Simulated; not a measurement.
Input, command and steps of a relaxation.

```yaml
crystal:
  lattice:
    - [3.2624808192, 0.0, 0.0]
    - [0.0, 3.2624808192, 0.0]
    - [0.0, 0.0, 3.2624808192]
  atoms:
    - { symbol: Hf, position: [0.0, 0.0, 0.0] }
    - { symbol: Os, position: [0.5, 0.5, 0.5] }
basis:
  ecutwfc: 420
kpoints:
  mp_grid: { grid: [14, 14, 14] }
hamiltonian:
  xc: pbe
scf:
  occupations: { method: gaussian, width: 0.1 }
output:
  forces: true
  stress: true
  eigenvalues: true
relax:
  adjacent_minimum: "off"
  f_tol: 0.01
  max_steps: 60
  cell: { stress_tol: 0.1 }
```

```bash
dft run input.yaml --threads 1 --pin off --max-ram 1331MiB --backend cpu --events-out ev --progress --plain --runs-dir out
```

Theory: DFT PBE, scalar-relativistic, plane waves, PAW.

Of 4 frames 3 are shown, positions in Å and forces in eV/Å; the SCF threshold varies from step to step. Steps run on the plane waves of an earlier cell, with a Pulay correction in the pressure. The basis is chosen afresh for the last frame, the zero of the energies, and at times for earlier ones too; energy and pressure step there, also at an unchanged geometry. The mark taken_back stands on steps that the optimiser undid.

```xyz
2
Lattice="3.2625 0.0000 0.0000 0.0000 3.2625 0.0000 0.0000 0.0000 3.2625" Properties=species:S:1:pos:R:3:forces:R:3 pbc="T T T" step=1 free_energy_over_end_meV_per_atom=0.04 pressure_GPa=-0.39
Hf    0.0000    0.0000    0.0000    0.0000    0.0000    0.0000
Os    1.6312    1.6312    1.6312    0.0000    0.0000    0.0000
2
Lattice="3.2545 0.0000 0.0000 0.0000 3.2545 0.0000 0.0000 0.0000 3.2545" Properties=species:S:1:pos:R:3:forces:R:3 pbc="T T T" step=2 free_energy_over_end_meV_per_atom=0.31 pressure_GPa=1.24 taken_back
Hf    0.0000    0.0000    0.0000    0.0000    0.0000    0.0000
Os    1.6273    1.6273    1.6273    0.0000    0.0000    0.0000
2
Lattice="3.2606 0.0000 0.0000 0.0000 3.2606 0.0000 0.0000 0.0000 3.2606" Properties=species:S:1:pos:R:3:forces:R:3 pbc="T T T" step=4 free_energy_over_end_meV_per_atom=0.00 pressure_GPa=0.00
Hf    0.0000    0.0000    0.0000    0.0000    0.0000    0.0000
Os    1.6303    1.6303    1.6303    0.0000    0.0000    0.0000
```

Spin–orbit coupling is left out, which can shift energies with elements as heavy as these.

Run time: the PBE cell relaxation behind this (2 atoms in its input) needed 29 s on one thread (processor not recorded). The program was a development build.
